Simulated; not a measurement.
BaAlGaO4: 17O NMR of the central transition

Cell: a Materials Project structure (computed, not necessarily an observed phase), taken as it stands.

```xyz
14
Lattice="4.6476 -2.6526 0.0000 4.6476 2.6526 0.0000 -0.1590 0.0000 9.0891" Properties=species:S:1:pos:R:3 pbc="T T T"
Ba    4.5243   -2.6349    6.8506
Ba    4.6119   -2.6349    2.2385
Al    6.0368    0.0614    8.6094
Al    3.0993    0.0614    0.4797
Ga    3.0418    0.0361    4.0681
Ga    6.0943    0.0361    5.0210
O     3.1385    0.2205    2.2366
O     5.9976    0.2205    6.8525
O     4.5681   -0.9017    4.5446
O     1.4666   -0.8718    4.3984
O     7.6695   -0.8718    4.6907
O     4.6476    0.7733    0.0000
O     2.9508   -1.6677    0.1013
O     6.1853   -1.6677    8.9878
```

Atom numbers follow the list; atoms alike are taken as one site, whose name carries the number of the first.

Computed with an electronic-structure code: DFT, PBE, plane waves and PAW, scalar-relativistic, 420 eV cutoff, Γ-centred 5×5×3 k-points, Fermi–Dirac smearing 0.02 eV.

17O has I = 5/2 and Q = -25.58 mb (Pyykkö 2018); at 11.7 T its Larmor frequency is ν₀ = 67.6 MHz. Only the quadrupole interaction is simulated: positions count from each site's isotropic chemical shift, and J coupling is left out, as are shift anisotropy and dipolar coupling, which fast spinning averages.

**Question.** Give C_Q, η, the quadrupolar product P_Q = |C_Q|(1 + η²/3)^½, the second-order isotropic shift and the breadth of the pattern (fast magic-angle spinning) for each O site.

**Answer.** 

```tsv
site	first shell	C_Q (MHz)	η	P_Q (MHz)	δ_QIS (ppm)	breadth (kHz)
O7	1 Al at 1.76 Å, 1 Ga at 1.84 Å, angle 168°; also 3 Ba at 2.86–3.21 Å	-3.66	0.05	3.66	-17.6	2.59
O9	2 Ga at 1.85 Å, angle 119°; also 2 Ba at 2.89 Å	-4.50	0.64	4.80	-30.3	4.73
O10	2 Ga at 1.85 Å, angle 122°; also 2 Ba at 2.78–3.05 Å	-4.52	0.60	4.78	-30.1	4.71
O12	2 Al at 1.77 Å, angle 133°; also 2 Ba at 2.93 Å	-2.03	0.49	2.11	-5.84	0.916
O13	2 Al at 1.78 Å, angle 130°; also 2 Ba at 2.87–3.07 Å	-2.02	0.25	2.04	-5.46	0.839
```

δ_QIS = −(ν_Q²/30ν₀²)[I(I+1) − 3/4](1 + η²/3) × 10⁶ ppm with ν_Q = 3|C_Q|/[2I(2I−1)]; it falls as 1/B₀² in ppm, and the breadth as 1/B₀ in kHz.

At O9, O10, O12 and O13 V_zz runs parallel to the line that joins its two neighbours (within 12°) in each case. At O7 V_zz points along the line of its two bonds (within 4°).

The run behind this (14 atoms in its input) needed 21 s (wall time) on one thread of AMD EPYC 9R45 (Zen 5). Launch command: `dft run input.yaml --threads 1 --pin off --max-ram 2560MiB --backend cpu --events-out ev --progress --plain --runs-dir out`. The host was shared, and the program was a development build.
